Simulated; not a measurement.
TlI, DFT, LDA, all-electron LAPW, scalar-relativistic, run on 1 thread of Arm Neoverse V2 on a shared host.

The cell is COD entry 9008795, as deposited and not checked against the literature; nothing was relaxed. The listed cell was then made from it by scaling, straining or moving an atom.

Command: `dft run input.yaml --threads 1 --pin off --max-ram 3072MiB --backend cpu --events-out ev --progress --plain --runs-dir out`

```yaml
crystal:
  lattice:
    - [4.1123024844, 0.0, 0.0]
    - [0.0, 4.1123024844, 0.0]
    - [0.0, 0.0, 4.1123024844]
  atoms:
    - { symbol: Tl, position: [0.0, 0.0, 0.0] }
    - { symbol: I, position: [0.5, 0.5, 0.5] }
kpoints:
  mp_grid: { grid: [6, 6, 6] }
  band_path:
    path:
      - [0.0, 0.0, 0.0]
      - [0.0, 0.5, 0.0]
      - [0.5, 0.5, 0.0]
      - [0.0, 0.0, 0.0]
      - [0.5, 0.5, 0.5]
      - [0.0, 0.5, 0.0]
      - [0.5, 0.5, 0.5]
      - [0.5, 0.5, 0.0]
    npoints: 5
scf:
  occupations: { method: fermi_dirac, width: 0.03 }
hamiltonian:
  xc: lda
  pseudopotentials: { kind: all_electron, lapw: { basis_error: 0.0005 } }
output:
  forces: true
  stress: true
  eigenvalues: true
```

How large is the problem that the program sets up?

20 irreducible k-points, 257 plane waves at Γ, 36 bands.

Estimate the wall time and the peak memory.

12 s of wall time for 8 SCF iterations, with a peak of 0.27 GiB. Times on shared machines scatter by tens of per cent.
